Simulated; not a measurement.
**Where the states of TiH2 lie**

```yaml
crystal:
  lattice:
    - [-1.59650, 1.59650, 2.13350]
    - [1.59650, -1.59650, 2.13350]
    - [1.59650, 1.59650, -2.13350]
  atoms:
    - { symbol: Ti, position: [0.00000, 0.00000, 0.00000] }
    - { symbol: H, position: [0.75000, 0.25000, 0.50000] }
    - { symbol: H, position: [0.25000, 0.75000, 0.50000] }
```

The cell is COD entry 2310984, as deposited and not checked against the literature; nothing was relaxed.

The calculation used DFT, PBE, all-electron LAPW, scalar-relativistic.

Settings: a Γ-centred 14×14×16 k mesh, Fermi–Dirac smearing of 0.03 eV, basis error target 0.5 meV/atom, no spin polarisation; this mesh doesn't keep the crystal's whole symmetry, which leaves small spurious terms.

Question: Which of the resolved shells contributes most within 0.3 eV of the Fermi level?

Answer: Ti 3d, with 98 % of all states there; Ti 4s follows with 0 %.

Question: Where is the centre of the filled Ti 3d states between -14 eV and the top of the filled states?

Answer: -2.91 eV from the Fermi level.

Question: Tabulate the density of states.

Answer: States per eV and cell, averaged over 0.4 eV, from -5.8 to 0.8 eV, with energies (bin centres) from the Fermi level; empty bins are left out. The partial columns, the largest 3 alone, are projections on Löwdin-orthogonalised atomic shells (those that the program's projection atoms carry: the occupied ones and, for some elements, an empty d or f shell; other empty shells have no column), summed over atoms of an element. Weights on diffuse s and p shells depend on that basis and aren't pure angular character.
| E (eV) | total | Ti 3d | H 1s | Ti 4s |
| --- | --- | --- | --- | --- |
| -5.7 | 1.32 | 0.46 | 0.82 | 0.01 |
| -5.3 | 1.93 | 0.62 | 1.25 | 0.01 |
| -4.9 | 0.92 | 0.35 | 0.54 | 0.01 |
| -4.5 | 0.42 | 0.20 | 0.21 | 0.00 |
| -4.1 | 0.26 | 0.13 | 0.12 | 0.00 |
| -3.7 | 0.17 | 0.09 | 0.08 | 0.00 |
| -3.3 | 0.11 | 0.06 | 0.05 | 0.00 |
| -2.9 | 0.13 | 0.09 | 0.03 | 0.01 |
| -2.5 | 0.31 | 0.25 | 0.03 | 0.02 |
| -2.1 | 0.63 | 0.56 | 0.02 | 0.02 |
| -1.7 | 0.78 | 0.71 | 0.02 | 0.01 |
| -1.3 | 0.78 | 0.72 | 0.01 | 0.01 |
| -0.9 | 0.77 | 0.73 | 0.01 | 0.01 |
| -0.5 | 0.87 | 0.84 | 0.00 | 0.01 |
| -0.1 | 1.23 | 1.21 | 0.00 | 0.01 |
| 0.3 | 1.51 | 1.49 | 0.00 | 0.00 |
| 0.7 | 1.59 | 1.55 | 0.01 | 0.00 |

Cost: the run behind this (3 atoms in its input) took 80 s of wall time on one thread (processor not recorded). The program was a development build.
